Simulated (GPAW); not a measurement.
# ScCu (Pm-3m) in GPAW: convergence with k mesh

Aim: find how far k mesh must go before the results for ScCu settle, at LDA. This setting moves, with any that are tied to it; all else stays.

All numbers are computed with GPAW 26.7.0; they aren't measurements. Logs are shortened: lines on timing, memory, paths and dates and some standing lists are left out, and cuts for length are marked. The log counts tension as positive stress, the text compression.

**1. The crystal as given**

Symmetry: Pm-3m, No. 221, cubic system. Conventional cell: a = 3.256 Å, b = 3.256 Å, c = 3.256 Å, α = 90.00°, β = 90.00°, γ = 90.00°. Around Cu (site symmetry m-3m) lie 8 Sc at 2.82 Å. Sc (site symmetry m-3m) is surrounded by 8 Cu at 2.82 Å.

**2. With k mesh 2 × 2 × 2**

Input file run.py:

```python
from ase import Atoms
from ase.dft.bandgap import bandgap
from ase.io import write
from ase.units import GPa
from gpaw import GPAW, PW

atoms = Atoms(['Cu', 'Sc'],
              cell=[[3.256, 0.0, 0.0],
                    [0.0, 3.256, 0.0],
                    [0.0, 0.0, 3.256]],
              scaled_positions=[[0.0, 0.0, 0.0],
                                [0.5, 0.5, 0.5]],
              pbc=True)

calc = GPAW(mode=PW(600),
            xc='LDA',
            kpts={'size': (2, 2, 2), 'gamma': True},
            occupations={'name': 'fermi-dirac', 'width': 0.05},
            nbands=23,
            convergence={'density': 1e-05, 'energy': 1e-05},
            maxiter=100,
            txt='gpaw.txt')
atoms.calc = calc
energy = atoms.get_potential_energy()
forces = atoms.get_forces()
stress = atoms.get_stress()
calc.write('gs.gpw')
write('result.traj', atoms)
print(f'Energy: {energy:.6f} eV')
print('Forces (eV/A):')
print(forces.round(4))
print('Stress (GPa):', (stress / GPa).round(3))
print('Fermi level:', round(calc.get_fermi_level(), 4), 'eV')
print(f'Gap: {bandgap(calc)[0]:.4f} eV, direct: {bandgap(calc, direct=True)[0]:.4f} eV')
```

Potentials or basis: the program's PAW data sets (release 1.2.1) made for this functional, pw.

Run with:

```bash
$ OMP_NUM_THREADS=1 python run.py
```

gpaw.txt:

```text
__  _  _
 | _ |_)|_||  |
 |__||  | ||/\| - 26.7.0

Input parameters:
  mode=PW(ecut=600.0),
  convergence={'density': 1e-05, 'energy': 1e-05},
  kpts=MonkhorstPack(size=(2, 2, 2), gamma=True),
  maxiter=100,
  nbands=23,
  occupations=Occupations(name='fermi-dirac', width=0.05),
  xc=XC(name='LDA')

Diagonalizing LCAO Hamiltonian
Converting LCAO to pw mode
   .-------.
  /|       |
 * |       |
 | |  Sc   |
 | .-------.
 |/       /
 Cu------*

Atoms  # Å, Bohr magnetons
|   | symbol |        x |        y |        z |    initial magnetic moments |
|---|--------|----------|----------|----------|-----------------------------|
| 0 |     Cu | 0.000000 | 0.000000 | 0.000000 | ( 0.0000,  0.0000,  0.0000) |
| 1 |     Sc | 1.628000 | 1.628000 | 1.628000 | ( 0.0000,  0.0000,  0.0000) |

Unit cell  # Å
| periodic |        x |        y |        z |  lengths |    angles |
|----------|----------|----------|----------|----------|-----------|
|      yes | 3.256000 | 0.000000 | 0.000000 | 3.256000 | 90.000000 |
|      yes | 0.000000 | 3.256000 | 0.000000 | 3.256000 | 90.000000 |
|      yes | 0.000000 | 0.000000 | 3.256000 | 3.256000 | 90.000000 |

Number of symmetries: 48
Symmetry operations  # r_c * U_cc + t_c -> r_c
|    | kind |            matrix            |
|----|------|------------------------------|
|  0 |  E   |  1, 0, 0,  0, 1, 0,  0, 0, 1 |
|  1 |  σ   |  1, 0, 0,  0, 1, 0,  0, 0,-1 |
|  2 |  σ   |  1, 0, 0,  0, 0, 1,  0, 1, 0 |
|  3 |  C4  |  1, 0, 0,  0, 0, 1,  0,-1, 0 |
|  4 |  C4  |  1, 0, 0,  0, 0,-1,  0, 1, 0 |
|  5 |  σ   |  1, 0, 0,  0, 0,-1,  0,-1, 0 |
|  6 |  σ   |  1, 0, 0,  0,-1, 0,  0, 0, 1 |
|  7 |  C2  |  1, 0, 0,  0,-1, 0,  0, 0,-1 |
|  8 |  σ   |  0, 1, 0,  1, 0, 0,  0, 0, 1 |
|  9 |  C2  |  0, 1, 0,  1, 0, 0,  0, 0,-1 |
| 10 |  C3  |  0, 1, 0,  0, 0, 1,  1, 0, 0 |
| 11 |  S6  |  0, 1, 0,  0, 0, 1, -1, 0, 0 |
| 12 |  S6  |  0, 1, 0,  0, 0,-1,  1, 0, 0 |
| 13 |  C3  |  0, 1, 0,  0, 0,-1, -1, 0, 0 |
| 14 |  C4  |  0, 1, 0, -1, 0, 0,  0, 0, 1 |
| 15 |  S4  |  0, 1, 0, -1, 0, 0,  0, 0,-1 |
| 16 |  C3  |  0, 0, 1,  1, 0, 0,  0, 1, 0 |
| 17 |  S6  |  0, 0, 1,  1, 0, 0,  0,-1, 0 |
| 18 |  σ   |  0, 0, 1,  0, 1, 0,  1, 0, 0 |
| 19 |  C4  |  0, 0, 1,  0, 1, 0, -1, 0, 0 |
| 20 |  C2  |  0, 0, 1,  0,-1, 0,  1, 0, 0 |
| 21 |  S4  |  0, 0, 1,  0,-1, 0, -1, 0, 0 |
| 22 |  S6  |  0, 0, 1, -1, 0, 0,  0, 1, 0 |
| 23 |  C3  |  0, 0, 1, -1, 0, 0,  0,-1, 0 |
| 24 |  S6  |  0, 0,-1,  1, 0, 0,  0, 1, 0 |
| 25 |  C3  |  0, 0,-1,  1, 0, 0,  0,-1, 0 |
| 26 |  C4  |  0, 0,-1,  0, 1, 0,  1, 0, 0 |
| 27 |  σ   |  0, 0,-1,  0, 1, 0, -1, 0, 0 |
| 28 |  S4  |  0, 0,-1,  0,-1, 0,  1, 0, 0 |
| 29 |  C2  |  0, 0,-1,  0,-1, 0, -1, 0, 0 |
| 30 |  C3  |  0, 0,-1, -1, 0, 0,  0, 1, 0 |
| 31 |  S6  |  0, 0,-1, -1, 0, 0,  0,-1, 0 |
| 32 |  C4  |  0,-1, 0,  1, 0, 0,  0, 0, 1 |
| 33 |  S4  |  0,-1, 0,  1, 0, 0,  0, 0,-1 |
| 34 |  S6  |  0,-1, 0,  0, 0, 1,  1, 0, 0 |
| 35 |  C3  |  0,-1, 0,  0, 0, 1, -1, 0, 0 |
| 36 |  C3  |  0,-1, 0,  0, 0,-1,  1, 0, 0 |
| 37 |  S6  |  0,-1, 0,  0, 0,-1, -1, 0, 0 |
| 38 |  σ   |  0,-1, 0, -1, 0, 0,  0, 0, 1 |
| 39 |  C2  |  0,-1, 0, -1, 0, 0,  0, 0,-1 |
| 40 |  σ   | -1, 0, 0,  0, 1, 0,  0, 0, 1 |
| 41 |  C2  | -1, 0, 0,  0, 1, 0,  0, 0,-1 |
| 42 |  C2  | -1, 0, 0,  0, 0, 1,  0, 1, 0 |
| 43 |  S4  | -1, 0, 0,  0, 0, 1,  0,-1, 0 |
| 44 |  S4  | -1, 0, 0,  0, 0,-1,  0, 1, 0 |
| 45 |  C2  | -1, 0, 0,  0, 0,-1,  0,-1, 0 |
| 46 |  C2  | -1, 0, 0,  0,-1, 0,  0, 0, 1 |
| 47 |  i   | -1, 0, 0,  0,-1, 0,  0, 0,-1 |

BZ-sampling:
  Number of BZ points: 8
  Number of IBZ points: 4

  Monkhorst-Pack size: [2, 2, 2]
  Monkhorst-Pack shift: [0.25, 0.25, 0.25]

K-points  # in reciprocal-cell coordinates
|   |                                coordinates |     weight |
|---|--------------------------------------------|------------|
| 0 | (  0.00000000,   0.00000000,   0.00000000) | 0.12500000 |
| 1 | (  0.50000000,   0.00000000,   0.00000000) | 0.37500000 |
| 2 | (  0.50000000,   0.50000000,   0.00000000) | 0.37500000 |
| 3 | (  0.50000000,   0.50000000,   0.50000000) | 0.12500000 |

Plane wave coefficients: 1189
Cutoff: 600.0 eV

Spin-components: 1 (collinear spins)
Bands:           23
Projectors:      12
Spin-degeneracy: 2
Datatype:        complex128

Parallelization:
  kpt:    1
  domain: 1
  band:   1

Density:
  Valence electrons: 22.0
  Components: 1
  Grid points: [20 20 20]
  Charge: 0.0  # |e|

Potential:
  Grid points: [20 20 20]

species:
  Cu:
    name:    Copper
    Z:       29.0
    valence: 11
    core:    18
    charge:  0.0  # [|e|]
    compensation charges:
      type: gauss
      rc: 0.33  # [Å]
      lmax: 2
    cutoffs:
      filter: 2.06  # [Å]
      core: 2.43  # [Å]
    projectors
    | kind |    occ | energy [eV] | rcut [Å] |
    |------|--------|-------------|----------|
    |   4s |  1.000 |      -4.857 |    1.164 |
    |   4p |  0.000 |      -0.783 |    1.164 |
    |   3d | 10.000 |      -5.324 |    1.058 |
    |    s |        |      22.354 |    1.164 |
    |    p |        |      26.429 |    1.164 |
    |    d |        |      21.887 |    1.058 |

    Using partial waves for Cu as LCAO basis

  Sc:
    name:    Scandium
    Z:       21.0
    valence: 11
    core:    10
    charge:  0.0  # [|e|]
    compensation charges:
      type: gauss
      rc: 0.39  # [Å]
      lmax: 2
    cutoffs:
      filter: 2.14  # [Å]
      core: 1.08  # [Å]
    projectors
    | kind |    occ | energy [eV] | rcut [Å] |
    |------|--------|-------------|----------|
    |   3s |  2.000 |     -54.706 |    1.228 |
    |   4s |  2.000 |      -4.292 |    1.228 |
    |   3p |  6.000 |     -33.568 |    1.281 |
    |   4p |  0.000 |      -1.520 |    1.281 |
    |   3d |  1.000 |      -3.425 |    1.196 |
    |    d |        |      23.786 |    1.196 |

    Using partial waves for Sc as LCAO basis

Reference energy: -65692.725260  # eV

eigensolver:
  PPCG
  Converge bands: occupied
  niter=2

density mixing:
  MSR1-Mixer
  Pratt-step length: 0.05
  Maximum mixing coefficient: 0.75
  Old densities: 10
  SVD Regularization: 0.005
  Good broyden scale: 1.0
  Trust region scale: 1.0
  Backstep threshold: 4.0
  History deletion threshold: 6.0
  Fourier metric: weight=20.0, sigma=0.015

occupation numbers:
  Fermi-Dirac:
    width: 0.0500  # eV

poisson solver:
  ecut: 4800.0  # eV

xc functional:
  name: None

convergence criteria:
[... 6 lines left out ...]
|iter     | |      energy | eigst |  dens |
|---------|-|-------------|-------|-------|
|iter:   1| |  -12.209234 | +0.35 |       |
|iter:   2| |  -10.737501 | -0.57 | -0.79 |
|iter:   3| |  -10.482190 | -2.06 | -1.16 |
|iter:   4| |  -10.207346 | -1.58 | -1.27 |
|iter:   5| |  -10.213395 | -2.08 | -1.64 |
|iter:   6| |  -10.157138 | -2.24 | -1.62 |
|iter:   7| |  -10.160139 | -3.10 | -2.02 |
|iter:   8| |  -10.148971 | -3.59 | -1.84 |
|iter:   9| |  -10.145906 | -3.72 | -2.38 |
|iter:  10| |  -10.145716 | -5.08 | -2.64 |
|iter:  11| |  -10.145662 | -5.65 | -3.17 |
|iter:  12| |  -10.145684c| -5.94 | -3.42 |
|iter:  13| |  -10.145689c| -7.82c| -4.26 |
|iter:  14| |  -10.145691c| -8.21c| -4.64 |
|iter:  15| |  -10.145692c| -8.21c| -5.50c|

Converged in 15 steps
Energy contributions relative to reference atoms: (reference = -65692.725260)

Energy contributions:
  Kinetic:         -16.432426
  Coulomb:          13.180935
  Zero:              0.165914
  External:          0.000000
  Xc:               -7.024623
  Entropy:          -0.070984
  Spinorbit:         0.000000
  ----------------------------
  Free energy:     -10.181184
  Extrapolated:    -10.145692

dipole moment: (-7.194721, -7.194721, -7.194721)  # |e|*Ang

Fermi level: 6.911
Eigenvalues  # (at kpt = [0.000, 0.000, 0.000])
| band index |      eig [eV] | occ [0-2] |
|------------|---------------|-----------|
|          0 |       -42.523 |     2.000 |
|        ... |               |           |
|          2 |       -21.310 |     2.000 |
|          3 |       -21.310 |     2.000 |
|          4 |        -0.312 |     2.000 |
|          5 |         3.041 |     2.000 |
|          6 |         3.041 |     2.000 |
|          7 |         3.891 |     2.000 |
[... 8 lines left out ...]
|         16 |        13.498 |     0.000 |
|         17 |        13.498 |     0.000 |
|        ... |               |           |
|         22 |        25.256 |     0.000 |

No gap
No difference between direct/indirect transitions

Forces  # eV/Ang
|        x |        y |       z |
|----------|----------|---------|
|  0.00000 |  0.00000 | 0.00000 |  # Cu   0
| -0.00000 | -0.00000 | 0.00000 |  # Sc   1

Stress tensor  # eV/Ang^3
|        x |        y |        z |
|----------|----------|----------|
| 0.046474 | 0.000000 | 0.000000 |
| 0.000000 | 0.046474 | 0.000000 |
| 0.000000 | 0.000000 | 0.046474 |

# Writing to gs.gpw (mode='')
```

It took 4.8 s on 1 thread of Arm Neoverse V1, shared host; peak memory 0.14 GiB.

What came out:

| Quantity | Value |
| --- | --- |
| Free energy | -10.1812 eV |
| Pressure | -7.4 GPa |
| Band gap on the k mesh | none (metal or under the smearing width) |

**3. With k mesh 3 × 3 × 3**

Changes to run.py since step 2:

```diff
@@ -16,3 +16,3 @@
             xc='LDA',
-            kpts={'size': (2, 2, 2), 'gamma': True},
+            kpts={'size': (3, 3, 3), 'gamma': True},
             occupations={'name': 'fermi-dirac', 'width': 0.05},
```

Potentials or basis: the program's PAW data sets (release 1.2.1) made for this functional, pw.

Run with:

```bash
$ OMP_NUM_THREADS=1 python run.py
```

Run time: 4.6 s. Hardware: 1 thread of Arm Neoverse V1, shared host; peak memory 0.14 GiB.

Results:

```
Free energy            : -10.0380 eV
Pressure               : -7.1 GPa
Band gap on the k mesh : none (metal or under the smearing width)
```

**4. With k mesh 4 × 4 × 4**

Changes to run.py since step 3:

```diff
@@ -16,3 +16,3 @@
             xc='LDA',
-            kpts={'size': (3, 3, 3), 'gamma': True},
+            kpts={'size': (4, 4, 4), 'gamma': True},
             occupations={'name': 'fermi-dirac', 'width': 0.05},
```

Run with:

```bash
$ OMP_NUM_THREADS=1 python run.py
```

Wall time 7.8 s (1 thread of Arm Neoverse V1, shared host); peak memory 0.14 GiB.

Results:

```
Free energy            : -10.3290 eV
Pressure               : -7.5 GPa
Band gap on the k mesh : none (metal or under the smearing width)
```

**5. With k mesh 5 × 5 × 5**

Changes to run.py since step 4:

```diff
@@ -16,3 +16,3 @@
             xc='LDA',
-            kpts={'size': (4, 4, 4), 'gamma': True},
+            kpts={'size': (5, 5, 5), 'gamma': True},
             occupations={'name': 'fermi-dirac', 'width': 0.05},
```

Run with:

```bash
$ OMP_NUM_THREADS=1 python run.py
```

It took 7.8 s on 1 thread of Arm Neoverse V1, shared host; peak memory 0.14 GiB.

The run converged. Its results:

```yaml
Free_energy: -10.4253 eV
Pressure: -7.7 GPa
Band_gap_on_the_k_mesh: none (metal or under the smearing width)
```

**6. With k mesh 6 × 6 × 6**

Changes to run.py since step 5:

```diff
@@ -16,3 +16,3 @@
             xc='LDA',
-            kpts={'size': (5, 5, 5), 'gamma': True},
+            kpts={'size': (6, 6, 6), 'gamma': True},
             occupations={'name': 'fermi-dirac', 'width': 0.05},
```

Potentials or basis: the program's PAW data sets (release 1.2.1) made for this functional, pw.

Run with:

```bash
$ OMP_NUM_THREADS=1 python run.py
```

Wall time 13 s (1 thread of Arm Neoverse V1, shared host); peak memory 0.15 GiB.

It converged, with:

| Quantity | Value |
| --- | --- |
| Free energy | -10.3749 eV |
| Pressure | -7.3 GPa |
| Band gap on the k mesh | none (metal or under the smearing width) |

**7. With k mesh 7 × 7 × 7**

Changes to run.py since step 6:

```diff
@@ -16,3 +16,3 @@
             xc='LDA',
-            kpts={'size': (6, 6, 6), 'gamma': True},
+            kpts={'size': (7, 7, 7), 'gamma': True},
             occupations={'name': 'fermi-dirac', 'width': 0.05},
```

Run with:

```bash
$ OMP_NUM_THREADS=1 python run.py
```

Wall time 13 s (1 thread of Arm Neoverse V1, shared host); peak memory 0.15 GiB.

The run converged. Its results:

```
Free energy            : -10.3616 eV
Pressure               : -7.4 GPa
Band gap on the k mesh : none (metal or under the smearing width)
```

**8. With k mesh 9 × 9 × 9**

Changes to run.py since step 7:

```diff
@@ -16,3 +16,3 @@
             xc='LDA',
-            kpts={'size': (7, 7, 7), 'gamma': True},
+            kpts={'size': (9, 9, 9), 'gamma': True},
             occupations={'name': 'fermi-dirac', 'width': 0.05},
```

Run with:

```bash
$ OMP_NUM_THREADS=1 python run.py
```

Run time: 21 s. Hardware: 1 thread of Arm Neoverse V1, shared host; peak memory 0.16 GiB.

The run converged. Its results:

```
Free energy            : -10.3841 eV
Pressure               : -7.4 GPa
Band gap on the k mesh : none (metal or under the smearing width)
```

**9. With k mesh 11 × 11 × 11**

Changes to run.py since step 8:

```diff
@@ -16,3 +16,3 @@
             xc='LDA',
-            kpts={'size': (9, 9, 9), 'gamma': True},
+            kpts={'size': (11, 11, 11), 'gamma': True},
             occupations={'name': 'fermi-dirac', 'width': 0.05},
```

Potentials or basis: the program's PAW data sets (release 1.2.1) made for this functional, pw.

Run with:

```bash
$ OMP_NUM_THREADS=1 python run.py
```

Run time: 32 s. Hardware: 1 thread of Arm Neoverse V1, shared host; peak memory 0.17 GiB.

Results (log left out):

```
Free energy            : -10.3822 eV
Pressure               : -7.5 GPa
Band gap on the k mesh : none (metal or under the smearing width)
```

**10. Summary**

```
      k mesh  energy less the tightest run, at zero smearing (meV/atom)  pressure (GPa)  SCF cycles  CPU time (s)  peak memory (GiB)
   2 × 2 × 2                                                     114.55           -7.45          15           4.8               0.14
   3 × 3 × 3                                                     182.58           -7.14          14           4.6               0.14
   4 × 4 × 4                                                      32.67           -7.48          14           7.8               0.14
   5 × 5 × 5                                                     -22.19           -7.70          14           7.8               0.14
   6 × 6 × 6                                                       1.97           -7.32          14            13               0.15
   7 × 7 × 7                                                      10.95           -7.38          14            13               0.15
   9 × 9 × 9                                                      -1.02           -7.44          14            21               0.16
11 × 11 × 11                                                       0.00           -7.50          14            32               0.17
```

Against the tightest run, the pressure stays within 0.1 GPa from 9 × 9 × 9 on. Not settled before the last step: the energy (to 1 meV/atom). Meshes of other sizes hit other points, so gaps and Fermi surfaces needn't settle smoothly. The tightest run that finished is the yardstick and may itself not be fully converged.

Caveats: with these Cu and Au data sets, volumes or pressures lay over 1.5 % or 2 GPa off other programs in two to four cells of ten.
